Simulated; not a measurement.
## AlAs: the gap under strain, fitted and tested

Plane-wave DFT, PBE, scalar-relativistic PAW potentials, cutoff 420 eV, no spin-orbit coupling; no spin polarisation. AlAs in space group P6_3mc, the wurtzite form, not the usual zinc blende. Biaxial strain in the a-b plane; c and atoms relaxed (conventional cell); Kohn–Sham gaps sought over the whole zone.

```tsv
strain (%)	space group	gap (eV)
-3.0	P6_3mc	?
-2.0	P6_3mc	1.545
-1.0	P6_3mc	1.626
+0.0	P6_3mc	1.695
+1.0	P6_3mc	1.538
+2.0	P6_3mc	1.310
+3.0	P6_3mc	1.084
```

Problem. Fit the given gaps and predict the missing one.

Solution. Next to zero the slopes are +69 meV per % on the compressed side and -157 on the stretched side. The slope drops near zero while the symmetry stays the same, the mark of two bands or valleys crossing at an edge, so only the side of the missing row is fitted, by a line: E_g = 1.697 +0.0750 ε eV (ε in %; scatter 3 meV). At -3.0 % this gives 1.472 eV; the run gave 1.448 eV, 24 meV away. The fit is rough: the gap bends more over this range than the fit allows.

Cost: about 4 core-minutes for the runs cited, on Intel Xeon Processor @ 2.70GHz (shared hosts).